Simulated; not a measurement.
# Point defect: C on a Ga site in GaAs

Level of theory: DFT LDA, scalar-relativistic, plane waves, PAW. Settings: 420 eV cutoff, 3×3×3 k-mesh, Gaussian smearing of 0.02 eV, collinear spin in charge 0 alone.

Host crystal, relaxed:

```
Ga As
1.0
     0.00000    2.80169    2.80169
     2.80169    0.00000    2.80169
     2.80169    2.80169    0.00000
Ga As
1 1
Direct
  0.00000 0.00000 0.00000
  0.75000 0.75000 0.75000
```

Supercell of 32 atoms, rows in host cell vectors: 1 1 -3; -3 1 1; 1 1 1. Atoms relax at the host's cell from a start displaced at random by 0.06 Å near the defect, so other minima may exist. The cell is small, so energies carry finite-size errors of tenths of an eV. The host's Kohn–Sham gap is 0.49 eV.

Starting moments were lost in some runs.

Defect: C on a Ga site, charge 0.

Command:

```bash
dft run input.yaml --threads 4 --pin off --max-ram 8192MiB --backend cpu --events-out ev --progress --plain --runs-dir out
```

The input:

```yaml
crystal:
  lattice:
    - [-5.6033815718, -5.6033815718, 5.6033815718]
    - [5.6033815718, -5.6033815718, -5.6033815718]
    - [5.6033815718, 5.6033815718, 5.6033815718]
  atoms:
    - { symbol: C, position: [0.2400056386, 0.7506879246, -0.0032972921], spin: 0.2 }
    - { symbol: Ga, position: [0.0, 0.75, 0.25] }
    - { symbol: Ga, position: [0.5, 0.5, 0.0] }
    - { symbol: Ga, position: [0.25, 0.5, 0.25] }
    - { symbol: Ga, position: [0.0, 0.5, 0.5] }
    - { symbol: Ga, position: [0.75, 0.75, 0.5] }
    - { symbol: Ga, position: [0.5, 0.75, 0.75] }
    - { symbol: Ga, position: [0.0, 0.0, 0.0] }
    - { symbol: Ga, position: [0.75, 0.25, 0.0] }
    - { symbol: Ga, position: [0.5, 0.25, 0.25] }
    - { symbol: Ga, position: [0.25, 0.25, 0.5] }
    - { symbol: Ga, position: [0.0, 0.25, 0.75] }
    - { symbol: Ga, position: [0.75, 0.5, 0.75] }
    - { symbol: Ga, position: [0.75, 0.0, 0.25] }
    - { symbol: Ga, position: [0.5, 0.0, 0.5] }
    - { symbol: Ga, position: [0.25, 0.0, 0.75] }
    - { symbol: As, position: [0.2505656301, 0.7454382973, 0.7493812023], spin: 0.2 }
    - { symbol: As, position: [-0.0016669224, 0.7358387267, -0.015916906], spin: 0.2 }
    - { symbol: As, position: [0.5, 0.5, 0.75] }
    - { symbol: As, position: [0.248937291, 0.5108980321, 0.006772105], spin: 0.2 }
    - { symbol: As, position: [0.0, 0.5, 0.25] }
    - { symbol: As, position: [0.75, 0.75, 0.25] }
    - { symbol: As, position: [0.5, 0.75, 0.5] }
    - { symbol: As, position: [0.0, 0.0, 0.75] }
    - { symbol: As, position: [0.75, 0.25, 0.75] }
    - { symbol: As, position: [0.5, 0.25, 0.0] }
    - { symbol: As, position: [0.25, 0.25, 0.25] }
    - { symbol: As, position: [0.0, 0.25, 0.5] }
    - { symbol: As, position: [0.75, 0.5, 0.5] }
    - { symbol: As, position: [0.75, 0.0, 0.0] }
    - { symbol: As, position: [0.5021978131, -0.000960295, 0.2417478234], spin: 0.2 }
    - { symbol: As, position: [0.25, 0.0, 0.5] }
  host:
    lattice:
      - [0.0, 2.8016907859, 2.8016907859]
      - [2.8016907859, 0.0, 2.8016907859]
      - [2.8016907859, 2.8016907859, 0.0]
    atoms:
      - { symbol: Ga, position: [0.0, 0.0, 0.0] }
      - { symbol: As, position: [0.75, 0.75, 0.75] }
basis:
  ecutwfc: 420
  xc_grid: 2
kpoints:
  mp_grid: { grid: [3, 3, 3], shift: [0.0, 0.0, 0.0] }
hamiltonian:
  xc: lda
scf:
  occupations: { method: gaussian, width: 0.02 }
output:
  forces: true
  stress: false
  eigenvalues: true
  populations: true
  charged_corrections:
    defect_position: [0.25, 0.75, 0.0]
    epsilon: [[15.8256, 0.0, 0.0], [0.0, 15.8256, 0.0], [0.0, 0.0, 15.8256]]
magnetization:
  spin_polarized: true
relax:
  adjacent_minimum: "off"
  f_tol: 0.025
  max_steps: 45
```

From the output:

```
Warning: RAYON_NUM_THREADS=4 ignored (pool sized by the plan → 4); use --threads N
Crystal: 32 atoms, lattice volume = 703.737 Å³
Basis set: ecut = 420 eV, 13811 PW (Γ), exchange–correlation on 144×144×144 points (8 copies of the dense FFT grid, shifted against one another)
Bands: 264, of which v1, the nominal top of the filled ones, is band 220 counted from 1 (219 counted from 0)
Symmetry: 1 space group operations
Space group: P1 (ITA 1), of the structure as read, at distance tolerance 8.9e-5 Å
k-points: 14 of 27 (time reversal used)
relax step   1: F+E_penalty+E_count = -132231.01300837 eV  Δ(F+E_penalty+E_count) = +0.000e0 eV  max|allowed force component| = 1.593e0 eV/Å  Δτ_max = 0.0000 Å
relax step   2: F+E_penalty+E_count = -132231.95532688 eV  Δ(F+E_penalty+E_count) = -9.423e-1 eV  max|allowed force component| = 5.426e-1 eV/Å  Δτ_max = 0.1949 Å
relax step   3: F+E_penalty+E_count = -132232.16557493 eV  Δ(F+E_penalty+E_count) = -2.102e-1 eV  max|allowed force component| = 1.343e-1 eV/Å  Δτ_max = 0.1053 Å
relax step   4: F+E_penalty+E_count = -132232.17892994 eV  Δ(F+E_penalty+E_count) = -1.336e-2 eV  max|allowed force component| = 3.644e-2 eV/Å  Δτ_max = 0.0354 Å
relax step   5: F+E_penalty+E_count = -132232.17990303 eV  Δ(F+E_penalty+E_count) = -9.731e-4 eV  max|allowed force component| = 2.499e-3 eV/Å  Δτ_max = 0.0077 Å
SCF converged after 6 iterations
Free energy (F): -132232.179903 eV
E sigma→0 (E₀):  -132232.178842 eV
Fermi energy:    8.743670 eV
```

The relaxation gained 1.17 eV in 5 steps. Time: 20 min on 4 threads of Intel(R) Xeon(R) Processor @ 2.70GHz, with other jobs on the host, peak memory 5.7 GiB.